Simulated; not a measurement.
# Li$_{2}$GeTeO$_{6}$: reading a single point

```yaml
crystal:
  lattice:
    - [2.49149, 4.31538, 0.00000]
    - [-2.49149, 4.31538, 0.00000]
    - [0.00000, -2.87692, 4.76587]
  atoms:
    - { symbol: Li, position: [0.30167, 0.30167, 0.90501] }
    - { symbol: Li, position: [0.03233, 0.03233, 0.09699] }
    - { symbol: Ge, position: [0.50701, 0.50701, 0.52103] }
    - { symbol: Te, position: [0.82695, 0.82695, 0.48085] }
    - { symbol: O, position: [0.87300, 0.61700, 0.72500] }
    - { symbol: O, position: [0.23500, 0.87300, 0.72500] }
    - { symbol: O, position: [0.61700, 0.23500, 0.72500] }
    - { symbol: O, position: [0.10300, 0.45500, 0.27500] }
    - { symbol: O, position: [0.71700, 0.10300, 0.27500] }
    - { symbol: O, position: [0.45500, 0.71700, 0.27500] }
```

The numbers come from plane-wave PAW DFT: PBE, spin-orbit coupling, 420 eV, 4×4×4 Γ-centred k points, methfessel-paxton occupations (width 0.0104 eV). Nothing was relaxed.

The state carries no moments; the state need not be the lowest.

Q: Which orbitals make up the band edges?

A: Within 0.7 eV of the edges, the states project mainly on O p (98 %) below the gap and on O p (36 %), Te s (22 %) and O s (19 %) above it.

Q: Where is the largest force?

A: The largest is on O10 (and as large on other atoms): 1.02 eV/Å, components (-0.47, -0.59, -0.68). It makes 164° with the line to a nearest neighbour, Te4 at 1.90 Å, pointing away from it.

Q: Is it stable against the elements?

A: -1.54 eV an atom against the elements' usual phases (free molecules for gases, crystals otherwise, with no correction for O₂ or N₂), so it is bound against them; other compounds may still compete. Relaxing would lower it.

Q: Metal or insulator? Give the gap.

A: The gap is 3.74 eV, indirect (the least direct gap found is 3.90 eV). A semilocal functional usually gives too small a gap.

Q: How is the charge shared?

A: Bader charges in e: Li +0.90, Ge +2.41, Te +3.30, O -1.25. In the mean Te gives up most and O takes most.

Origin: a database entry at a rescaled volume. Caveats: atoms or cell far from equilibrium.

The run behind this (10 atoms in its input) took 2.5 min (wall time) on 4 threads (processor not recorded). The program was a development build.
